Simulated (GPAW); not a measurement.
Runs of GPAW 26.7.0 on LiPd. The structure is cubic, space group Pm-3m (No. 221). Conventional cell: a = 2.977 Å, b = 2.977 Å, c = 2.977 Å, α = 90.00°, β = 90.00°, γ = 90.00°. Pd (site symmetry m-3m) has 8 Li at 2.58 Å as nearest neighbours. Around Li (site symmetry m-3m) lie 8 Pd at 2.58 Å. 

```csv
task,level,potentials or basis,U,cell,k mesh,optimizer,fmax,max steps,convergence,band path,gap on the mesh (eV),pressure (GPa)
single point,PBEsol+U,"PAW data sets generated in the run's folder for this functional, pw",Pd d U = 4 eV,as given,9 × 9 × 9,-,-,-,-,-,none,(a)
single point,PBEsol+U,"PAW data sets generated in the run's folder for this functional, pw",Pd d U = 6 eV,as given,9 × 9 × 9,-,-,-,-,-,none,-2.3
relaxation of cell and atoms,LDA,"the program's PAW data sets (release 1.2.1) made for this functional, pw",-,relaxed,7 × 7 × 7,BFGS,0.02 eV/Å,60,density=1e-05 forces=0.0001,-,none,0.0
single point,PBEsol+U,"PAW data sets generated in the run's folder for this functional, pw",Pd d U = 8 eV,as given,9 × 9 × 9,-,-,-,-,-,none,-1.9
band structure,LDA,"the program's PAW data sets (release 1.2.1) made for this functional, pw",-,as given,7 × 7 × 7,-,-,-,-,"GXMGRX,MR",-,-5.4
```

Alike in all rows: no spin polarisation; cutoff (eV) 800; smearing fermi-dirac 0.05 eV.

Question: Estimate the missing entries.

Answer: (a) -2.5.

Caveats: U without spin polarisation on a metal has little footing (some runs); the U is typed as a test and isn't derived for this compound (some runs); the real-space grid changes only in steps as the cell moves (some runs).

A k mesh can miss the band edges, and the runs leave out spin-orbit coupling on Pd.

A gap of «none» marks a metal or a gap under the smearing width.

Runs at the PBE level aren't shown here.

Wall-clock times with 2 atoms in the input: PBEsol+U single point (3 runs), 14 to 15 s each; LDA band structure, 18 s; LDA cell relaxation, 24 s. They ran on one thread of Arm Neoverse V2. This isn't a like-for-like benchmark. The hosts were shared with other jobs, which can slow a run.
